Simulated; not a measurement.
A crystal relaxed with r2SCAN has space group Ima2 (No. 46) and a = 5.660 Å, b = 7.729 Å, c = 5.089 Å.

```tsv
atom	site	x	y	z
Sn	4b	0.7500	0.1180	0.6978
Xx	4b	0.2500	0.1318	0.2528
N	4b	0.2500	0.1455	0.8947
N	4a	0.5000	0.0000	0.4047
```

r2SCAN gives an indirect gap of 0.96 eV, from Σ₀–Γ (0.21 of the way from Σ₀) to Γ–X (0.21 of the way from Γ); the least direct gap is 1.77 eV at T–W (0.10 of the way from T). With HSE06 the valence top lies at Σ₀–Γ (0.21 of the way from Σ₀) and the conduction bottom at Γ–X (0.21 of the way from Γ), 1.34 eV higher; the smallest vertical gap, at T–W (0.10 of the way from T), is 2.17 eV. The PBE gap is indirect, 0.79 eV (Σ₀–Γ (0.20 of the way from Σ₀) to Γ–X (0.20 of the way from Γ)), below the direct gap of 1.54 eV at T–W (0.10 of the way from T). Meshes: r2SCAN 6×6×6, HSE06 4×4×4, PBE 6×6×6.

Q: Which element is Xx?
A. Ge
B. Si
C. C
D. Pb

A: A. Xx is Ge: an 8-atom cell of SnGeN2 (Ima2) from a materials database. Sn has 3 N at 2.25–2.27 Å; Ge has 4 N at 1.83–1.91 Å; N has 2 Ge at 1.83–1.87 Å and 1 Sn at 2.27 Å; N has 2 Ge at 1.91 Å and 2 Sn at 2.25 Å.

No spin polarisation and no zero-point or thermal motion.

The runs are scalar-relativistic, without spin-orbit coupling.

Where an edge lies off the special points, it is a point of the mesh or the k point where a search put PBE's edge or least direct gap, reused for the other functionals, whose own edges may lie a little apart; PBE's own value is read along its path and can be a few hundredths of an eV high.

The meshes of the hybrids are coarse, so their gaps aren't converged to the digits shown.

Cost: 6 timed runs behind this (inputs of 8 atoms) took 14 s to 2 min of wall time each (median 45 s), on 4 threads of Arm Neoverse V2. Among them: PBE band structure, 14 s; r2SCAN single point, 15 s; PBE relaxation, 27 s; r2SCAN relaxation, 63 s; HSE06 single point, 2 min. Launch command: `dft run input.yaml --threads 4 --pin off --max-ram 5529MiB --backend cpu --events-out ev --progress --plain --runs-dir out`. This isn't a like-for-like benchmark. The hosts were shared with other jobs. The program was a development build.
